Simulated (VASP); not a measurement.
Write the native input for VASP 6.6.1 that does the following.

```
Task                   : single point
Functional             : PBE
Potentials or basis    : VASP PAW PBE potentials, release 64 (Y_sv, N)
Cutoff                 : 520 eV
k mesh                 : 8 × 8 × 6
Occupations            : fermi-dirac, width 0.05 eV
Spin                   : no spin polarisation
Further INCAR settings : ALGO = Normal; EDIFF = 1e-07; NBANDS = 24
```

The structure of YN lies in POSCAR:

```
YN
1.0
    4.0398704122      0.0000000000      0.0000000000
   -2.0199352061      3.4986304050      0.0000000000
    0.0000000000      0.0000000000      4.9298340000
Y N
2 2
Direct
    0.6739660000      0.3292830000      0.2501390000
    0.3339440000      0.6608750000      0.7465160000
    0.6680780000      0.3312190000      0.7500070000
    0.3357330000      0.6676520000      0.2430310000
```

The cell comes from a database or a generator and needn't be the stable form of this composition.

The cell isn't the ideal one: atoms moved at random, drawn with an rms of 0.05 Å.

These files were run (other wordings do the same):

INCAR

```
SYSTEM = YN
  PREC = Accurate
  ENCUT = 520
  EDIFF = 1E-7
  ISMEAR = -1
  SIGMA = 0.05
  LREAL = .FALSE.
  LASPH = .TRUE.
  NELM = 60
  ALGO = Normal
  ISIF = 2
  LWAVE = .FALSE.
  LCHARG = .FALSE.
  GGA = PE
  NBANDS = 24
```

KPOINTS

```
regular mesh
0
G
  8 8 6
  0 0 0
```

Potentials or basis: VASP PAW PBE potentials, release 64 (Y_sv, N).

Command:

```bash
$ cat potpaw_PBE.64/Y_sv/POTCAR potpaw_PBE.64/N/POTCAR > POTCAR
$ mpirun -np 1 vasp_std > vasp.out
```

It gave:

| Item | Value |
| --- | --- |
| Pressure | -1.2 GPa |
| Largest force | 0.371 eV/Å |
| Band gap on the k mesh | 0.85 eV, indirect (least direct gap 1.17 eV) |

It took 3 min on 1 thread of AMD EPYC 9R45 96-Core Processor (Zen 5) (shared host), peak memory 0.39 GiB.
